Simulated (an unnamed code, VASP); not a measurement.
**One calculation of ZrS, two programs**

Contents of INCAR:

```
SYSTEM = ZrS
  ALGO = Normal
  EDIFF = 1E-6
  EDIFFG = -0.01
  ENCUT = 600
  GGA = PS
  IBRION = 2
  ISIF = 3
  ISMEAR = 0
  LASPH = .TRUE.
  LCHARG = .FALSE.
  LREAL = .FALSE.
  LWAVE = .FALSE.
  NELM = 100
  NSW = 80
  PREC = Accurate
  SIGMA = 0.1
```

File KPOINTS:

```
k-points
0
G
  1 1 1
  0 0 0
```

Contents of POSCAR:

```
ZrS
1.0
    0.0000000000      2.6250000000      2.6250000000
    2.6250000000      0.0000000000      2.6250000000
    2.6250000000      2.6250000000      0.0000000000
Zr S
1 1
Direct
    0.0000000000      0.0000000000      0.0000000000
    0.5000000000      0.5000000000      0.5000000000
```

Input for the unnamed code:

```yaml
crystal:
  lattice:
    - [0.0, 2.625, 2.625]
    - [2.625, 0.0, 2.625]
    - [2.625, 2.625, 0.0]
  atoms:
    - { symbol: Zr, position: [0.0, 0.0, 0.0] }
    - { symbol: S, position: [0.5, 0.5, 0.5] }
basis:
  ecutwfc: 420
kpoints:
  mp_grid: { grid: [1, 1, 1] }
hamiltonian:
  xc: pbesol
scf:
  occupations: { method: gaussian, width: 0.1 }
output:
  forces: true
  stress: true
  eigenvalues: true
relax:
  adjacent_minimum: "off"
  f_tol: 0.01
  max_steps: 60
  cell: { stress_tol: 0.05 }
```

Alike in both runs: task relaxation of cell and atoms; functional PBEsol; k mesh 1 × 1 × 1; occupations gaussian, width 0.1 eV; no spin polarisation.

|  | VASP | unnamed code |
| --- | --- | --- |
| version | VASP 6.6.1 | unnamed code |
| potentials or method | VASP PAW PBE potentials, release 64 (Zr_sv, S) | scalar-relativistic, plane waves, PAW |
| plane-wave cutoff (eV) | 600 | 420 |
| valence electrons in the cell | 18 | 18 |

VASP gave:

* relaxed volume (Å³/atom): 44.82
* relaxed cell length with the largest relative difference (Å): 5.023
* energy change over the relaxation (meV/atom): -1189

**Question.** Which values does the unnamed code return?

**Answer.** Relaxed volume (Å³/atom): 29.29; relaxed cell length with the largest relative difference (Å): 4.359; energy change over the relaxation (meV/atom): -1233.

One of these differences is far larger than is usual between the two programs; its cause wasn't traced.

Caveats: the k mesh is coarse (spacing up to 2.07 Å⁻¹), so the values aren't converged; the volume moved by over 15 % (VASP); the PAW data sets were made with another functional, which shifts forces and pressure a little (VASP); an odd mesh through Γ misses points on the zone boundary, where band edges often lie. Zero-point motion and thermal expansion aren't in these numbers.

Time and hardware:

|  | unnamed code | VASP |
| --- | --- | --- |
| wall time | 2.5 s | not given |
| run on | 1 thread | 1 core |
| processor | Intel Xeon 6975P-C (Granite Rapids) | AMD EPYC 7R43 (Zen 3) |
| launch command | `dft run input.yaml --threads 1 --pin off --max-ram 2560MiB --backend cpu --events-out ev --progress --plain --runs-dir out` | `mpirun -np 1 vasp_gam > vasp.out` |

Each run was timed once on a host shared with other jobs, which can slow it. The unnamed code's time covers its whole relaxation, of 9 steps. The unnamed code was a development build.
